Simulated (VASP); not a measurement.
# AlP (F-43m) in VASP: further runs

The runs below take AlP through G0W0 quasiparticle levels, with PBE.

Everything below comes from runs of VASP 6.6.1. Logs are shortened: lines on timing, memory, paths and dates and some standing lists are left out, and cuts for length are marked.

### Step 1. The structure

The structure is cubic, space group F-43m (No. 216). The conventional cell has a = 5.451 Å, b = 5.451 Å, c = 5.451 Å, α = 90.00°, β = 90.00°, γ = 90.00°. P (site symmetry -43m) is surrounded by 4 Al at 2.36 Å. Al (site symmetry -43m) is surrounded by 4 P at 2.36 Å.

### Step 2. G0W0 quasiparticle levels, PBE

The input, POSCAR:

```
AlP
1.0
    0.0000000000      2.7255000000      2.7255000000
    2.7255000000      0.0000000000      2.7255000000
    2.7255000000      2.7255000000      0.0000000000
P Al
1 1
Direct
    0.7500000000      0.7500000000      0.7500000000
    0.0000000000      0.0000000000      0.0000000000
```

The input, INCAR.step1:

```
ALGO = Fast
EDIFF = 1E-8
ENCUT = 450
GGA = PE
ISMEAR = 0
LASPH = True
LCHARG = False
LREAL = False
LWAVE = True
NELM = 80
PREC = Accurate
SIGMA = 0.01
```

The input, INCAR.step2:

```
ALGO = Exact
EDIFF = 1E-8
ENCUT = 450
GGA = PE
ISMEAR = 0
ISTART = 1
LASPH = True
LCHARG = False
LOPTICS = True
LREAL = False
LWAVE = True
NBANDS = 165
NELM = 1
PREC = Accurate
SIGMA = 0.01
```

The input, INCAR.step3:

```
ALGO = EVGW0
EDIFF = 1E-8
ENCUT = 450
ENCUTGW = 100
GGA = PE
ISMEAR = 0
ISTART = 1
LASPH = True
LCHARG = False
LREAL = False
LWAVE = False
NBANDS = 165
NBANDSGW = 12
NELMGW = 1
NOMEGA = 48
PREC = Accurate
PRECFOCK = Fast
SIGMA = 0.01
```

The input, KPOINTS:

```
k-points
0
Gamma
  3 3 3
```

Potentials or basis: VASP PAW PBE potentials, release 64 (P_GW, Al_GW).

On the command line:

```console
> cat potpaw_PBE.64/P_GW/POTCAR potpaw_PBE.64/Al_GW/POTCAR > POTCAR
> cp INCAR.step1 INCAR
> mpirun -np 1 vasp_std > vasp.out
> cp INCAR.step2 INCAR
> mpirun -np 1 vasp_std > vasp.out
> cp INCAR.step3 INCAR
> mpirun -np 1 vasp_std > vasp.out
```

OUTCAR:

```text
EDIFF = 1E-8
   ENCUT = 450
   ENCUTGW = 100
   GGA = PE
   ISMEAR = 0
   ISTART = 1
   LASPH = True
   LREAL = False
   NELMGW = 1
   PREC = Accurate
   PRECFOCK = Fast

 Found      4 irreducible k-points:

 Following reciprocal coordinates:
            Coordinates               Weight
  0.000000  0.000000  0.000000      1.000000
  0.333333  0.000000  0.000000      8.000000
  0.333333  0.333333  0.000000      6.000000
 -0.333333  0.333333  0.000000     12.000000
   k-points           NKPTS =      4   k-points in BZ     NKDIM =     27   number of bands    NBANDS=    165
   number of dos      NEDOS =    301   number of ions     NIONS =      2
   total plane-waves  NPLWV =  21952
   dimension x,y,z NGX =    28 NGY =   28 NGZ =   28
   dimension x,y,z NGXF=    56 NGYF=   56 NGZF=   56
   ions per type =               1   1
   NGX,Y,Z   is equivalent  to a cutoff of  12.08, 12.08, 12.08 a.u.
   NGXF,Y,Z  is equivalent  to a cutoff of  24.15, 24.15, 24.15 a.u.
 SYSTEM =  unknown system
   PREC   = accura    normal or accurate (medium, high low for compatibility)
   ISTART =      1    job   : 0-new  1-cont  2-samecut
   ICHARG =      0    charge: 1-file 2-atom 10-const
   ISPIN  =      1    spin polarized calculation?
   LNONCOLLINEAR =      F non collinear calculations
   LSORBIT =      F    spin-orbit coupling
   LASPH  =      T    aspherical Exc in radial PAW
   ENCUT  =  450.0 eV  33.07 Ry    5.75 a.u.   6.67  6.67  6.67*2*pi/ulx,y,z
   NELM   =     60;   NELMIN=  2; NELMDL=  0     # of ELM steps
   EDIFF  = 0.1E-07   stopping-criterion for ELM
   LREAL  =      F    real-space projection
   EDIFFG = 0.1E-06   stopping-criterion for IOM
   NSW    =      0    number of steps for IOM
   IBRION =     -1    ionic relax: 0-MD 1-quasi-New 2-CG
   NFREE  =      0    steps in history (QN), initial steepest desc. (CG)
   ISIF   =      0    stress and relaxation
   ISYM   =      3    0-nonsym 1-usesym 2-fastsym
   POTIM  = 0.5000    time-step for ionic-motion
   TEBEG  =    0.0;   TEEND  =   0.0 temperature during run
   PSTRESS=    0.0 pullay stress
   NELECT =       8.0000    total number of electrons
   NUPDOWN=      -1.0000    fix difference up-down
   EMIN   =  10.00;   EMAX   =-10.00  energy-range for DOS
   EFERMI =   0.00;   METHOD = LEGACY
   ISMEAR =     0;   SIGMA  =   0.01  broadening in eV -4-tet -1-fermi 0-gaus
   EFERMI_NEDOS =   21; number of points for ismear=-14 and -15
   IALGO  =     38    algorithm
   IMIX   =      4    mixing-type and parameters
     AMIX     =   0.40;   BMIX     =  1.00
     AMIX_MAG =   1.60;   BMIX_MAG =  1.00
  volume/ion in A,a.u.               =      20.25       136.63
  Fermi-wavevector in a.u.,A,eV,Ry     =   0.953488  1.801831 12.369596  0.909140
  Thomas-Fermi vector in A             =   2.082148
   LORBIT       =      0    0 simple, 1 ext, 2 COOP (PROOUT), +10 PAW based schemes
   GGA     = PE    functional components
   LHFCALC =     T    Hartree Fock is set to
   PRECFOCK=fast      Normal, Fast or Accurate (Low or Medium for compatibility)
   ENCUT4O =  -1.0   cutoff for four orbital integrals eV
   NKREDX  =     1    reduce k-point grid by
   NKREDY  =     1    reduce k-point grid by
   NKREDZ  =     1    reduce k-point grid by
   AEXX    =    1.0000 exact exchange contribution
   HFSCREEN=    0.0000 screening length (either q_TF or 0.3 A-1)
   HFSCREENC=   0.0000 screening length for correlation (either q_TF or 0.3 A-1)
   ENCUTFOCK=  -1.0 apply spherical cutoff to Coloumb kernel
   IVDW    =     0    specifies the selected vdW correction
   LEPSILON=     F    determine dielectric tensor
   LRPA    =     F    only Hartree local field effects (RPA)
   LRPAFORCE           =     F    calculate RPA forces
   ENCUTGW             = 100.0    cutoff for response function in eV
   ENCUTGWSOFT         =  80.0    soft cutoff for Coulomb kernel in GW response function in eV
   ENCUTLF             =  -1.0    cutoff for local field effects
   NELMGW              =     1    number of iterations in solving QP/BSE equation
   NELMHF              =     1    number of iterations in the inner HF iteration
   NKREDLFX            =     1    NKREDLFY  =   1   NKREDLFZ  =   1
 non-spin polarized calculation
 Gauss-broadening in eV      SIGMA  =   0.01
  energy-cutoff  :      450.00
  volume of cell :       40.49
 maximum number of plane-waves:       893
 NGX is ok and might be reduce to    28
  NGX = 16; NGY = 16; NGZ = 16
   NGX = 13   NGY = 13   NGZ = 13
 maximum number of plane-waves:        92
 NGX is ok and might be reduce to    14

 QP shifts <psi_nk| G(iteration)W_0 |psi_nk>: iteration 1
 for sc-GW calculations column KS-energies equals QP-energies in previous step
 and V_xc(KS)=  KS-energies - (<T + V_ion + V_H > + <T+V_H+V_ion>^1  + <V_x>^1)

 k-point   1 :       0.0000    0.0000    0.0000
  band No.  KS-energies  QP-energies   sigma(KS)   V_xc(KS)     V^pw_x(r,r')   Z            occupation Imag(sigma)

      1      -7.5325      -8.1444     -11.8800     -11.0661     -18.3884       0.7518       2.0000       1.4017
      2       4.0186       3.4082     -12.7822     -11.9873     -14.4720       0.7679       2.0000       0.0818
      3       4.0186       3.4082     -12.7822     -11.9873     -14.4720       0.7679       2.0000       0.0818
      4       4.0186       3.4082     -12.7822     -11.9873     -14.4720       0.7679       2.0000       0.0818
      5       7.3455       7.6487      -9.7342     -10.1275      -5.2000       0.7710       0.0000      -0.0889
      6       8.5126       8.8245      -9.2368      -9.6479      -4.7204       0.7587       0.0000      -0.0923
      7       8.5126       8.8245      -9.2368      -9.6479      -4.7204       0.7587       0.0000      -0.0923
      8       8.5126       8.8245      -9.2368      -9.6479      -4.7204       0.7587       0.0000      -0.0923
      9      12.7747      13.1677      -9.4216      -9.9378      -4.1382       0.7613       0.0000      -0.1656
     10      12.7747      13.1677      -9.4216      -9.9378      -4.1382       0.7613       0.0000      -0.1656
     11      14.2953      14.2164      -7.8227      -7.7231      -2.1975       0.7915       0.0000      -0.4042
     12      16.2347      16.1780      -8.0608      -7.9861      -2.0547       0.7588       0.0000      -0.5899

 k-point   2 :       0.3333    0.0000    0.0000
  band No.  KS-energies  QP-energies   sigma(KS)   V_xc(KS)     V^pw_x(r,r')   Z            occupation Imag(sigma)

      1      -6.4231      -6.9037     -12.1509     -11.4444     -18.3317       0.6802       2.0000       1.0785
      2      -0.3697      -1.1005     -11.4674     -10.4655     -14.3445       0.7295       2.0000       0.1868
      3       3.3930       2.7507     -12.5505     -11.7084     -14.3647       0.7627       2.0000       0.0796
      4       3.3930       2.7507     -12.5505     -11.7084     -14.3647       0.7627       2.0000       0.0796
      5       7.0417       7.3107      -9.3007      -9.6493      -4.9779       0.7717       0.0000      -0.0790
      6       8.9975       9.2751      -9.0797      -9.4455      -4.4446       0.7590       0.0000      -0.1022
      7       8.9975       9.2751      -9.0797      -9.4455      -4.4446       0.7590       0.0000      -0.1022
      8      11.9581      12.0655      -9.3660      -9.5116      -3.9971       0.7386       0.0000      -0.2197
      9      13.0822      13.3660      -9.3535      -9.7322      -3.9048       0.7496       0.0000      -0.2470
     10      13.0822      13.3660      -9.3535      -9.7322      -3.9048       0.7496       0.0000      -0.2470
     11      14.3335      14.3216      -8.3164      -8.3012      -2.6728       0.7788       0.0000      -0.3871
     12      19.3092      19.4304      -8.9923      -9.1573      -2.4778       0.7350       0.0000      -0.7291

 k-point   3 :       0.3333    0.3333    0.0000
  band No.  KS-energies  QP-energies   sigma(KS)   V_xc(KS)     V^pw_x(r,r')   Z            occupation Imag(sigma)

      1      -6.0259      -6.5106     -12.2914     -11.5766     -18.3027       0.6782       2.0000       0.9744
      2      -0.0355      -0.7221     -11.8434     -10.9059     -14.6450       0.7324       2.0000       0.1775
      3       2.2577       1.5535     -12.0728     -11.1367     -14.1656       0.7523       2.0000       0.0920
      4       2.2577       1.5535     -12.0728     -11.1367     -14.1656       0.7523       2.0000       0.0920
      5       6.1650       6.2611      -8.4813      -8.6047      -4.3766       0.7791       0.0000      -0.0770
      6       7.1497       7.3199      -8.7386      -8.9580      -4.4708       0.7755       0.0000      -0.0805
      7      12.4416      12.7880      -9.9472     -10.4213      -4.4706       0.7305       0.0000      -0.2272
      8      12.4416      12.7880      -9.9472     -10.4213      -4.4706       0.7305       0.0000      -0.2272
      9      13.6936      14.0194     -10.2111     -10.6444      -4.5671       0.7519       0.0000      -0.2870
     10      14.8508      15.2093      -9.6236     -10.1043      -3.8651       0.7458       0.0000      -0.3401
     11      18.3876      18.6112      -9.6562      -9.9633      -2.9702       0.7279       0.0000      -0.7555
     12      18.3876      18.6112      -9.6562      -9.9633      -2.9702       0.7279       0.0000      -0.7555

 k-point   4 :      -0.3333    0.3333    0.0000
  band No.  KS-energies  QP-energies   sigma(KS)   V_xc(KS)     V^pw_x(r,r')   Z            occupation Imag(sigma)

      1      -5.3117      -5.7870     -12.7557     -12.0561     -18.5217       0.6793       2.0000       0.8571
      2      -0.9402      -1.6714     -11.4261     -10.4171     -14.5550       0.7246       2.0000       0.2123
      3       0.4339      -0.3212     -11.1761     -10.1583     -13.5865       0.7419       2.0000       0.1332
      4       2.5228       1.8354     -12.1865     -11.2765     -14.1946       0.7553       2.0000       0.0880
      5       6.7839       6.9138      -8.6158      -8.7830      -4.3897       0.7768       0.0000      -0.0805
      6      10.4000      10.6554      -9.7149     -10.0455      -4.9274       0.7726       0.0000      -0.1357
      7      11.5511      11.8468      -9.4323      -9.8324      -4.1493       0.7391       0.0000      -0.1997
      8      11.8214      12.1896     -10.1603     -10.6622      -5.0235       0.7337       0.0000      -0.1712
      9      12.9114      13.2116      -9.4070      -9.8046      -4.0419       0.7551       0.0000      -0.2296
     10      12.9183      13.0951      -9.0920      -9.3301      -3.2712       0.7427       0.0000      -0.3111
     11      19.2473      19.2862      -8.6801      -8.7317      -2.4092       0.7549       0.0000      -0.7117
     12      19.7016      19.6903      -8.7276      -8.7127      -2.3057       0.7597       0.0000      -0.8218
```

It took 17 s on 1 thread of Intel Xeon 6975P-C (Granite Rapids), shared host; peak memory 0.25 GiB.

These settings aren't checked as converged: the numbers below hold their error.

Results:

```
Band gap on the k mesh, mean-field level : 2.15 eV, indirect (least direct gap 3.33 eV)
Quasiparticle gap                        : 2.85 eV
Least direct quasiparticle gap           : 4.24 eV
```

Caveat: the k mesh is coarse (spacing up to 0.67 Å⁻¹), so the values aren't converged; bands, screening cutoff and mesh are small and nothing is extrapolated, so the quasiparticle values aren't converged; an odd mesh through Γ misses points on the zone boundary, where band edges often lie.

### Step 3. G0W0 quasiparticle levels, PBE

POSCAR is that of step 2.

INCAR.step1 is that of step 2.

Edit INCAR.step2 of step 2 so:

```diff
@@ -11,3 +11,3 @@
 LWAVE = True
-NBANDS = 165
+NBANDS = 246
 NELM = 1
```

Edit INCAR.step3 of step 2 so:

```diff
@@ -11,3 +11,3 @@
 LWAVE = False
-NBANDS = 165
+NBANDS = 246
 NBANDSGW = 12
```

KPOINTS is that of step 2.

Potentials or basis: VASP PAW PBE potentials, release 64 (P_GW, Al_GW).

On the command line:

```console
> cat potpaw_PBE.64/P_GW/POTCAR potpaw_PBE.64/Al_GW/POTCAR > POTCAR
> cp INCAR.step1 INCAR
> mpirun -np 1 vasp_std > vasp.out
> cp INCAR.step2 INCAR
> mpirun -np 1 vasp_std > vasp.out
> cp INCAR.step3 INCAR
> mpirun -np 1 vasp_std > vasp.out
```

OUTCAR:

```text
EDIFF = 1E-8
   ENCUT = 450
   ENCUTGW = 100
   GGA = PE
   ISMEAR = 0
   ISTART = 1
   LASPH = True
   LREAL = False
   NELMGW = 1
   PREC = Accurate
   PRECFOCK = Fast

 Found      4 irreducible k-points:

 Following reciprocal coordinates:
            Coordinates               Weight
  0.000000  0.000000  0.000000      1.000000
  0.333333  0.000000  0.000000      8.000000
  0.333333  0.333333  0.000000      6.000000
 -0.333333  0.333333  0.000000     12.000000
   k-points           NKPTS =      4   k-points in BZ     NKDIM =     27   number of bands    NBANDS=    246
   number of dos      NEDOS =    301   number of ions     NIONS =      2
   total plane-waves  NPLWV =  21952
   dimension x,y,z NGX =    28 NGY =   28 NGZ =   28
   dimension x,y,z NGXF=    56 NGYF=   56 NGZF=   56
   ions per type =               1   1
   NGX,Y,Z   is equivalent  to a cutoff of  12.08, 12.08, 12.08 a.u.
   NGXF,Y,Z  is equivalent  to a cutoff of  24.15, 24.15, 24.15 a.u.
 SYSTEM =  unknown system
[... 55 lines left out ...]
 non-spin polarized calculation
 Gauss-broadening in eV      SIGMA  =   0.01
  energy-cutoff  :      450.00
  volume of cell :       40.49
 maximum number of plane-waves:       893
 NGX is ok and might be reduce to    28
  NGX = 16; NGY = 16; NGZ = 16
   NGX = 13   NGY = 13   NGZ = 13
 maximum number of plane-waves:        92
 NGX is ok and might be reduce to    14

 QP shifts <psi_nk| G(iteration)W_0 |psi_nk>: iteration 1
 for sc-GW calculations column KS-energies equals QP-energies in previous step
 and V_xc(KS)=  KS-energies - (<T + V_ion + V_H > + <T+V_H+V_ion>^1  + <V_x>^1)

 k-point   1 :       0.0000    0.0000    0.0000
  band No.  KS-energies  QP-energies   sigma(KS)   V_xc(KS)     V^pw_x(r,r')   Z            occupation Imag(sigma)

      1      -7.5325      -8.1480     -11.8850     -11.0661     -18.3884       0.7516       2.0000       1.4045
      2       4.0186       3.4001     -12.7967     -11.9873     -14.4720       0.7641       2.0000       0.0835
      3       4.0186       3.4001     -12.7967     -11.9873     -14.4720       0.7641       2.0000       0.0835
      4       4.0186       3.4001     -12.7967     -11.9873     -14.4720       0.7641       2.0000       0.0835
      5       7.3455       7.6358      -9.7479     -10.1275      -5.2000       0.7647       0.0000      -0.0912
      6       8.5126       8.8111      -9.2512      -9.6479      -4.7204       0.7525       0.0000      -0.0938
      7       8.5126       8.8111      -9.2512      -9.6479      -4.7204       0.7525       0.0000      -0.0938
      8       8.5126       8.8111      -9.2512      -9.6479      -4.7204       0.7525       0.0000      -0.0938
      9      12.7747      13.1599      -9.4301      -9.9378      -4.1382       0.7587       0.0000      -0.1800
     10      12.7747      13.1599      -9.4301      -9.9378      -4.1382       0.7587       0.0000      -0.1800
     11      14.2953      14.2088      -7.8330      -7.7231      -2.1975       0.7870       0.0000      -0.4054
     12      16.2347      16.1621      -8.0822      -7.9861      -2.0547       0.7561       0.0000      -0.5804
[... 36 lines left out ...]
      1      -5.3117      -5.7958     -12.7651     -12.0561     -18.5217       0.6828       2.0000       0.8564
      2      -0.9402      -1.6748     -11.4304     -10.4171     -14.5550       0.7250       2.0000       0.2095
      3       0.4339      -0.3272     -11.1813     -10.1583     -13.5865       0.7440       2.0000       0.1291
      4       2.5228       1.8328     -12.1924     -11.2765     -14.1946       0.7534       2.0000       0.0831
      5       6.7839       6.9100      -8.6207      -8.7830      -4.3897       0.7767       0.0000      -0.0842
      6      10.4000      10.6408      -9.7302     -10.0455      -4.9274       0.7639       0.0000      -0.1328
      7      11.5511      11.8318      -9.4546      -9.8324      -4.1493       0.7431       0.0000      -0.2077
      8      11.8214      12.1736     -10.1881     -10.6622      -5.0235       0.7431       0.0000      -0.1816
      9      12.9114      13.2019      -9.4201      -9.8046      -4.0419       0.7554       0.0000      -0.2421
     10      12.9183      13.0860      -9.1042      -9.3301      -3.2712       0.7422       0.0000      -0.3173
     11      19.2473      19.2667      -8.7059      -8.7317      -2.4092       0.7511       0.0000      -0.7087
     12      19.7016      19.6709      -8.7531      -8.7127      -2.3057       0.7605       0.0000      -0.8209
```

OUTCAR.step1:

```text
EDIFF = 1E-8
   ENCUT = 450
   GGA = PE
   ISMEAR = 0
   LASPH = True
[... 152 lines left out ...]
 -----------------------------------------------------------------------------------
      4.08825      4.08825      4.08825        -0.000000     -0.000000     -0.000000
      0.00000      0.00000      0.00000         0.000000      0.000000      0.000000
 -----------------------------------------------------------------------------------
    total drift:                                0.000000      0.000000      0.000000

  FREE ENERGIE OF THE ION-ELECTRON SYSTEM (eV)
  ---------------------------------------------------
  free  energy   TOTEN  =        -9.9912697334 eV

  energy  without entropy=       -9.9912697334  energy(sigma->0) =       -9.99126973
```

It took 21 s on 1 thread of Intel Xeon 6975P-C (Granite Rapids), shared host; peak memory 0.25 GiB.

These settings aren't checked as converged: the numbers below hold their error.

What came out:

| Property | Result |
| --- | --- |
| Band gap on the k mesh, mean-field level | 2.15 eV, indirect (least direct gap 3.33 eV) |
| Quasiparticle gap | 2.86 eV |
| Least direct quasiparticle gap | 4.24 eV |

Caveat: the k mesh is coarse (spacing up to 0.67 Å⁻¹), so the values aren't converged; bands, screening cutoff and mesh are small and nothing is extrapolated, so the quasiparticle values aren't converged; an odd mesh through Γ misses points on the zone boundary, where band edges often lie.
